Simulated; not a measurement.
## CaPt3O4, one structure, two calculations

Cell: a computed structure from the Materials Project (it need not be an observed phase).

Space group Pm-3n (No. 223); a = 5.8752 Å.

| site | Wyckoff | site symmetry | x | y | z |
| --- | --- | --- | --- | --- | --- |
| Ca | 2a | m-3. | 0.0000 | 0.0000 | 0.0000 |
| Pt | 6c | -4m.2 | 0.0000 | 0.5000 | 0.2500 |
| O | 8e | .32 | 0.2500 | 0.2500 | 0.2500 |

One atom of each set is listed.

First run. Level of theory: DFT, PBE, plane waves and PAW, scalar-relativistic, 420 eV cutoff, Γ-centred 4×4×4 k-points, Fermi–Dirac smearing 0.02 eV.

| site | V_zz (10²¹ V/m²) | η |
| --- | --- | --- |
| Pt | -13.46 | 0.00 |
| O | -13.79 | 0.00 |

Second run. The same atoms and settings, except that the mesh is 6×6×6 and the Fermi–Dirac smearing is 0.05 eV.

Question: What does the second run give?

Answer: 

| site | V_zz | η | change of V_zz |
| --- | --- | --- | --- |
| Pt | -13.91 | 0.00 | -0.45 |
| O | -13.78 | 0.00 | +0.01 |

The largest change of V_zz is on Pt, from -13.46 to -13.91. In per cent, |V_zz| changes by +3 on Pt, 0 on O (all sites that start above 2). Sites without a gradient aren't listed.

Spin–orbit coupling is left out, which by the program's warning shifts gradients at and beside heavy atoms such as Pt by some per cent, and by up to a factor of two. Semilocal functionals make gaps too small and can close them, so the real compound need not be a metal.

Run times: of two timed runs behind this (inputs of 16 atoms), the shorter needed 24 s of wall time and the longer 42 s, on one thread of Arm Neoverse V1. Launch command: `dft run input.yaml --threads 1 --pin off --max-ram 2560MiB --backend cpu --events-out ev --progress --plain --runs-dir out`. The hosts were shared, and the program was a development build.
